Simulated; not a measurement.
# NaTiS2: a phonon run

Wanted: a converged phonon run for NaTiS2, and a check of what comes out. The structure is shown as the input types it.

Program: an electronic-structure code. Level of theory: DFT, PBEsol, PAW with the program's default frozen-core files, scalar-relativistic; harmonic phonons by finite displacements. These are calculated values, not measurements.

### Step 1. The structure to begin with

The structure is trigonal, space group R-3m (No. 166). The conventional cell has a = 3.452 Å, b = 3.452 Å, c = 19.944 Å, α = 90.00°, β = 90.00°, γ = 120.00°. Around Na (site symmetry -3m) lie 6 S at 2.75 Å. Around Ti (site symmetry -3m) lie 6 S at 2.45 Å. S (site symmetry 3m) has 3 Ti at 2.45 Å and 3 Na at 2.75 Å in its first shell of neighbours.

Coordinates:

```
CELL_PARAMETERS angstrom
1.72603 0.99652 6.64806
-1.72603 0.99652 6.64806
0.00000 -1.99304 6.64806
ATOMIC_POSITIONS crystal
Na 0.50000 0.50000 0.50000
Ti 0.00000 0.00000 0.00000
S 0.26198 0.26198 0.26198
S 0.73802 0.73802 0.73802
```

### Step 2. Input and run

The input, input.yaml:

```yaml
crystal:
  lattice:
    - [1.72602632434, 0.99652176299, 6.648059325]
    - [-1.72602632434, 0.99652176299, 6.648059325]
    - [0.0, -1.99304352597, 6.648059325]
  atoms:
    - { symbol: Na, position: [0.5, 0.5, 0.5] }
    - { symbol: Ti, position: [0.0, 0.0, 0.0] }
    - { symbol: S, position: [0.261983287509, 0.261983287509, 0.261983287509] }
    - { symbol: S, position: [0.738016712491, 0.738016712491, 0.738016712491] }
kpoints:
  mp_grid: { grid: [10, 10, 10] }
scf:
  occupations: { method: fermi_dirac, width: 0.08 }
  max_iter: 100
hamiltonian:
  xc: pbesol
  pseudopotentials: { kind: paw }
phonons:
  supercell: [1, 1, 1]
total_charge: 0.5
```

On the command line:

```
> dft run input.yaml --threads 1 --pin off --max-ram 3072MiB --backend cpu --events-out ev --progress --plain --runs-dir out
```

Q: Will this input give a usable result? If not, why, and what should change?

The program finished normally. That alone doesn't make the input a sound one.

The suspect setting: total_charge is 0.5. The typed charge changes the electron count, so this is no longer the system that was meant.

The test: delete total_charge (the default then holds).

Cost: two timed runs behind this took 88 s of wall time each, on one thread of AMD EPYC 7R13 (Zen 3). For example: PBEsol phonon run, 88 s. The hosts were shared, and the program was a development build.
